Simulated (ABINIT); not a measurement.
# InO in ABINIT: Berry-phase polarisation with WC

Aim: the Berry-phase polarisation of InO with WC.

Program: ABINIT 10.8.3 (patched build). These are calculated values, not measurements. Logs are shortened: lines on timing, memory, paths and dates and some standing lists are left out, and cuts for length are marked. The log counts tension as positive stress, the text compression.

## 1. The cell of the first run

The cell holds a slab with vacuum, 4 atoms: a = 3.454 Å, b = 3.454 Å, c = 15.877 Å, α = 90.00°, β = 90.00°, γ = 120.00°.

## 2. Berry-phase polarisation, WC (atoms moved at random, drawn with an rms of 0.1 Å)

Contents of run.abi:

```
# Pseudopotentials
pp_dirpath "./"
pseudos "In.GGA_PBE-dft.xml, O.GGA_PBE-dft.xml"

# Structure
acell 3*1.0 Angstrom
rprim
     3.4536138013     0.0000000000     0.0000000000
    -1.7268069007     2.9909172868     0.0000000000
     0.0000000000     0.0000000000    15.8771000000
ntypat 2
znucl 49 8
natom 4
typat 1 1 2 2
chkprim 0
chksymtnons 0
tolsym 1.0e-6
xred
   0.6639830000   0.3318630000   0.4101280000
   0.6882750000   0.3530600000   0.5899560000
   0.0012920000   0.0200920000   0.3583140000
  -0.0005040000  -0.0078440000   0.6407890000

# Plane-wave basis
ecut 16.0
pawecutdg 32.0
pawxcdev 0
pawovlp 30

# k points
kptopt 3
ngkpt 7 7 2
nshiftk 1
shiftk 0.0 0.0 0.0
istwfk *1

# Exchange and correlation
ixc 23

# Bands and occupations
nband 19
occopt 1

# SCF cycle
nstep 80
diemac 6.0
tolvrs 1.0e-11

# Output
iomode 3
prteig 0
prtebands 0
prtwf 0
prtden 0

# Berry phase
berryopt -1
rfdir 1 1 1
```

Potentials or basis: unnamed-code PAW PBE default generated set, frozen core.

The run is started by

```sh
> abinit run.abi > log 2>&1
```

run.abo:

```text
[... set-up lines left out ...]
 ETOT  1  -148.07379601398    -1.481E+02 3.079E-01 1.022E+01
 ETOT  2  -148.38304104393    -3.092E-01 4.548E-02 3.782E+00
 ETOT  3  -148.38520072466    -2.160E-03 3.732E-02 6.759E-01
 ETOT  4  -148.38689876610    -1.698E-03 4.163E-03 5.343E-01
 ETOT  5  -148.38627828853     6.205E-04 3.176E-03 4.111E-02
 ETOT  6  -148.38649658355    -2.183E-04 7.020E-04 1.529E-02
 ETOT  7  -148.38651645769    -1.987E-05 1.976E-04 5.231E-03
 ETOT  8  -148.38651335147     3.106E-06 1.019E-04 1.129E-03
 ETOT  9  -148.38650720859     6.143E-06 3.532E-05 1.374E-03
 ETOT 10  -148.38649762170     9.587E-06 1.320E-05 1.535E-04
 ETOT 11  -148.38649109478     6.527E-06 1.016E-05 1.422E-04
 ETOT 12  -148.38648755980     3.535E-06 2.818E-06 1.142E-04
 ETOT 13  -148.38648654668     1.013E-06 1.368E-06 2.774E-05
 ETOT 14  -148.38648947184    -2.925E-06 5.542E-07 2.408E-05
 ETOT 15  -148.38649389999    -4.428E-06 8.955E-07 4.538E-06
 ETOT 16  -148.38649883888    -4.939E-06 1.766E-07 6.980E-06
 ETOT 17  -148.38650133116    -2.492E-06 7.129E-08 1.425E-06
 ETOT 18  -148.38650221820    -8.870E-07 2.267E-08 6.474E-07
 ETOT 19  -148.38650411255    -1.894E-06 1.863E-08 2.612E-07
 ETOT 20  -148.38650474160    -6.290E-07 1.413E-08 4.971E-08
 ETOT 21  -148.38650498817    -2.466E-07 2.619E-09 2.022E-08
 ETOT 22  -148.38650525342    -2.653E-07 4.387E-09 2.455E-08
 ETOT 23  -148.38650526335    -9.934E-09 6.296E-10 1.542E-08
 ETOT 24  -148.38650526955    -6.201E-09 5.154E-10 5.983E-09
 ETOT 25  -148.38650527008    -5.257E-10 1.711E-10 3.920E-09
 ETOT 26  -148.38650527045    -3.762E-10 1.754E-10 4.345E-10
 ETOT 27  -148.38650527072    -2.669E-10 5.203E-11 1.146E-10
 ETOT 28  -148.38650527088    -1.549E-10 3.716E-11 9.192E-11
 ETOT 29  -148.38650527087     8.299E-12 1.168E-11 3.297E-11
 ETOT 30  -148.38650527101    -1.453E-10 7.004E-12 5.212E-11
 ETOT 31  -148.38650527104    -2.512E-11 3.457E-12 7.179E-11
 ETOT 32  -148.38650527106    -2.146E-11 2.671E-12 6.883E-12

 At SCF step   32       nres2   =  6.88E-12 < tolvrs=  1.00E-11 =>converged.

 Computing the polarization (Berry phase) for reciprocal vector:
  0.14286  0.00000  0.00000 (in reduced coordinates)
  0.02189  0.01264  0.00000 (in cartesian coordinates - atomic units)
 Number of strings:    14
 Number of k points in string:    7

 Summary of the results
 Electronic Berry phase    -8.662192097E-01
            Ionic phase    -4.159180000E-01
            Total phase    -1.282137210E+00
    Remapping in [-1,1]     7.178627903E-01

           Polarization     3.666053147E-03 (a.u. of charge)/bohr^2
           Polarization     2.097523741E-01 C/m^2

 Computing the polarization (Berry phase) for reciprocal vector:
  0.00000  0.14286  0.00000 (in reduced coordinates)
  0.00000  0.02528  0.00000 (in cartesian coordinates - atomic units)
 Number of strings:    14
 Number of k points in string:    7

 Summary of the results
 Electronic Berry phase     3.697034081E-01
            Ionic phase     9.774870000E-01
            Total phase     1.347190408E+00
    Remapping in [-1,1]    -6.528095919E-01

           Polarization    -3.333832999E-03 (a.u. of charge)/bohr^2
           Polarization    -1.907444759E-01 C/m^2

 Computing the polarization (Berry phase) for reciprocal vector:
  0.00000  0.00000  0.50000 (in reduced coordinates)
  0.00000  0.00000  0.01666 (in cartesian coordinates - atomic units)
 Number of strings:    49
 Number of k points in string:    2

 Summary of the results
 Electronic Berry phase    -9.952073242E-01
            Ionic phase     9.957100000E-01
            Total phase     5.026757868E-04
    Remapping in [-1,1]     5.026757868E-04

           Polarization     1.362737031E-05 (a.u. of charge)/bohr^2
           Polarization     7.796868078E-04 C/m^2

 Polarization in cartesian coordinates (a.u.):
 (the sum of the electronic and ionic Berry phase has been folded into [-1, 1])
     Electronic berry phase:       -0.619810173E-02   0.188803816E-02  -0.269797335E-01
     ...includes PAW on-site term:  0.482212324E-06   0.312898883E-06   0.101544127E-06
     Ionic:                        -0.533473426E-02   0.499192790E-02   0.269933608E-01
     Total:                         0.615798292E-02  -0.333383300E-02   0.136273703E-04

 Polarization in cartesian coordinates (C/m^2):
 (the sum of the electronic and ionic Berry phase has been folded into [-1, 1])
     Electronic berry phase:       -0.354622942E+00   0.108023662E+00  -0.154363914E+01
     ...includes PAW on-site term:  0.275896654E-04   0.179024364E-04   0.580982348E-05
     Ionic:                        -0.305225574E+00   0.285611988E+00   0.154441883E+01
     Total:                         0.352327554E+00  -0.190744476E+00   0.779686808E-03

 Cartesian components of stress tensor (hartree/bohr^3)
  sigma(1 1)=  8.67341794E-05  sigma(3 2)= -3.21567354E-05
  sigma(2 2)=  7.39552248E-05  sigma(3 1)=  4.33658731E-06
  sigma(3 3)=  4.51102864E-05  sigma(2 1)=  8.81225758E-06

--- !ResultsGS
iteration_state: {dtset: 1, }
comment   : Summary of ground state results
lattice_vectors:
- [  6.5263842,   0.0000000,   0.0000000, ]
- [ -3.2631921,   5.6520145,   0.0000000, ]
- [  0.0000000,   0.0000000,  30.0033707, ]
lattice_lengths: [   6.52638,    6.52638,   30.00337, ]
lattice_angles: [ 90.000,  90.000, 120.000, ] # degrees, (23, 13, 12)
lattice_volume:   1.1067409E+03
convergence: {deltae: -2.146E-11, res2:  6.883E-12, residm:  2.671E-12, diffor: null, }
etotal    :  -1.48386505E+02
entropy   :   0.00000000E+00
fermie    :  -9.65241177E-02
cartesian_stress_tensor: # hartree/bohr^3
- [  8.67341794E-05,   8.81225758E-06,   4.33658731E-06, ]
- [  8.81225758E-06,   7.39552248E-05,  -3.21567354E-05, ]
- [  4.33658731E-06,  -3.21567354E-05,   4.51102864E-05, ]
pressure_GPa:  -2.0183E+00
xred      :
- [  6.6398E-01,   3.3186E-01,   4.1013E-01, In]
- [  6.8827E-01,   3.5306E-01,   5.8996E-01, In]
- [  1.2920E-03,   2.0092E-02,   3.5831E-01,  O]
- [ -5.0400E-04,  -7.8440E-03,   6.4079E-01,  O]
cartesian_forces: # hartree/bohr
- [ -4.01076760E-03,   7.78643866E-03,  -4.87775362E-03, ]
- [ -3.16944228E-03,  -1.33978470E-02,   2.13063056E-03, ]
- [  4.41063196E-03,  -8.14900449E-03,   8.97272244E-03, ]
- [  2.76957792E-03,   1.37604128E-02,  -6.22559938E-03, ]
force_length_stats: {min:   1.00253361E-02, max:   1.53550516E-02, mean:   1.30525864E-02, }
...

 Integrated electronic density in atomic spheres:
 ------------------------------------------------
 Atom  Sphere_radius  Integrated_density
    1        2.63806         11.55357934
    2        2.63806         11.56674633
    3        1.79524          5.59905385
    4        1.79524          5.60656185

================================================================================

 ----iterations are completed or convergence reached----

 Mean square residual over all n,k,spin=   19.289E-15; max=  26.712E-13
 reduced coordinates (array xred) for    4 atoms
       0.663983000000      0.331863000000      0.410128000000
       0.688275000000      0.353060000000      0.589956000000
       0.001292000000      0.020092000000      0.358314000000
      -0.000504000000     -0.007844000000      0.640789000000
 rms dE/dt=  1.1219E-01; max dE/dt=  1.8686E-01; dE/dt below (all hartree)
    1       0.026193129854     -0.057123393795      0.146423388238
    2       0.020702317557      0.065355902871     -0.063851760035
    3      -0.028768159459      0.060424607215     -0.269137579142
    4      -0.018058010215     -0.068762812687      0.186863304053

 cartesian coordinates (angstrom) at end:
    1      1.72007753414157     0.99257478354931     6.51164326880000
    2      1.76736959472862     1.05597325727761     9.36679040760000
    3     -0.03023293521758     0.06009351012639     5.68898720940000
    4      0.01180445197324    -0.02346075519766    10.17387103190000

 cartesian forces (hartree/bohr) at end:
    1     -0.00401076760126     0.00778643865754    -0.00487775362146
    2     -0.00316944228182    -0.01339784700344     0.00213063055511
    3      0.00441063196446    -0.00814900449444     0.00897272244337
    4      0.00276957791862     0.01376041284035    -0.00622559937702
 frms,max,avg= 7.6198312E-03 1.3760413E-02  -2.654E-06  3.143E-06 -2.478E-06 h/b

 cartesian forces (eV/Angstrom) at end:
    1     -0.20624196236371     0.40039477431963    -0.25082417602575
    2     -0.16297927498870    -0.68894499311566     0.10956142824638
    3      0.22680381464343    -0.41903865926217     0.46139593924204
    4      0.14241742270898     0.70758887805819    -0.32013319146267
 frms,max,avg= 3.9182747E-01 7.0758888E-01  -1.365E-04  1.616E-04 -1.274E-04 e/A
 length scales=  1.889726125908  1.889726125908  1.889726125908 bohr
              =  1.000000000000  1.000000000000  1.000000000000 angstroms
 Fermi (or HOMO) energy (hartree) =  -0.09652   Average Vxc (hartree)=  -0.18088
 Eigenvalues (hartree) for nkpt=  98  k points:
 kpt#   1, nband= 19, wtk=  0.01020, kpt=  0.0000  0.0000  0.0000 (reduced coord)
  -0.73831   -0.73516   -0.58934   -0.58848   -0.58716   -0.58668   -0.58445   -0.57911
  -0.57906   -0.57291   -0.57285   -0.56840   -0.30682   -0.20055   -0.15851   -0.15580
  -0.15143   -0.15024   -0.11868
 prteigrs : prtvol=0 or 1, do not print more k-points.

--- !EnergyTerms
iteration_state     : {dtset: 1, }
comment             : Components of total free energy in Hartree
kinetic             :  3.05745872967710E+01
hartree             :  2.67263280081095E+02
xc                  : -2.10212132888955E+01
Ewald energy        :  1.27709823379150E+02
psp_core            :  2.63075496782661E+00
local_psp           : -5.73653480715874E+02
PAW spherical_terms :  1.81097421412793E+01
total_energy        : -1.48386506138647E+02
total_energy_eV     : -4.03780253223036E+03
...

--- !EnergyTermsDC
iteration_state     : {dtset: 1, }
comment             : '"Double-counting" decomposition of free energy'
band_energy         : -1.72108976337669E+01
Ewald energy        :  1.27709823379150E+02
psp_core            :  2.63075496782661E+00
xc_dc               : -2.74183448001129E+02
PAW spherical_terms :  1.26672620168607E+01
total_energy_dc     : -1.48386505271059E+02
total_energy_dc_eV  : -4.03780250862208E+03
...

--- !EnergyTermsWithPAWCore
iteration_state     : {dtset: 1, }
comment             : 'Components of total free energy, including PAW core contributions'
Total energy        : -1.15662970300263E+04
Total energy DC     : -1.15662970291587E+04
Total energy (eV)   : -3.14734975919789E+05
Total energy DC (eV): -3.14734975896181E+05
...

 Cartesian components of stress tensor (hartree/bohr^3)
  sigma(1 1)=  8.67341794E-05  sigma(3 2)= -3.21567354E-05
  sigma(2 2)=  7.39552248E-05  sigma(3 1)=  4.33658731E-06
  sigma(3 3)=  4.51102864E-05  sigma(2 1)=  8.81225758E-06

-Cartesian components of stress tensor (GPa)         [Pressure= -2.0183E+00 GPa]
- sigma(1 1)=  2.55180766E+00  sigma(3 2)= -9.46083819E-01
- sigma(2 2)=  2.17583784E+00  sigma(3 1)=  1.27586804E-01
- sigma(3 3)=  1.32719045E+00  sigma(2 1)=  2.59265569E-01

== END DATASET(S) ==============================================================
================================================================================

 -outvars: echo values of variables after computation  --------
            acell      1.8897261259E+00  1.8897261259E+00  1.8897261259E+00 Bohr
           etotal     -1.4838650527E+02
            fcart     -4.0107676013E-03  7.7864386575E-03 -4.8777536215E-03
                      -3.1694422818E-03 -1.3397847003E-02  2.1306305551E-03
                       4.4106319645E-03 -8.1490044944E-03  8.9727224434E-03
                       2.7695779186E-03  1.3760412840E-02 -6.2255993770E-03
            rprim      3.4536138013E+00  0.0000000000E+00  0.0000000000E+00
                      -1.7268069007E+00  2.9909172868E+00  0.0000000000E+00
                       0.0000000000E+00  0.0000000000E+00  1.5877100000E+01
           strten      8.6734179381E-05  7.3955224841E-05  4.5110286379E-05
                      -3.2156735396E-05  4.3365873113E-06  8.8122575814E-06
           xangst      1.7200775341E+00  9.9257478355E-01  6.5116432688E+00
                       1.7673695947E+00  1.0559732573E+00  9.3667904076E+00
                      -3.0232935218E-02  6.0093510126E-02  5.6889872094E+00
                       1.1804451973E-02 -2.3460755198E-02  1.0173871032E+01
             xred      6.6398300000E-01  3.3186300000E-01  4.1012800000E-01
                       6.8827500000E-01  3.5306000000E-01  5.8995600000E-01
                       1.2920000000E-03  2.0092000000E-02  3.5831400000E-01
                      -5.0400000000E-04 -7.8440000000E-03  6.4078900000E-01
 Calculation completed.
```

Wall time 13 min (1 thread of Arm Neoverse V1, shared host); peak memory 0.54 GiB.

What came out:

* Free energy: -4037.8025 eV
* Largest force: 0.790 eV/Å

Forces on the atoms (eV/Å):
```
In  -0.206  0.400 -0.251
In  -0.163 -0.689  0.110
O    0.227 -0.419  0.461
O    0.142  0.708 -0.320
```

Berry-phase polarisation on one branch (C/m²; x, y, z):
```csv
part,x,y,z
electronic,-0.355,0.108,-1.544
ionic,-0.305,0.286,1.544
"total, folded by quanta",0.352,-0.191,0.001
quantum along a1,0.337,0.000,0.000
quantum along a2,-0.169,0.292,0.000
quantum along a3,0.000,0.000,1.551
```

Caveat: the PAW data sets were made with another functional, which shifts forces and pressure a little; the atomic spheres overlap.
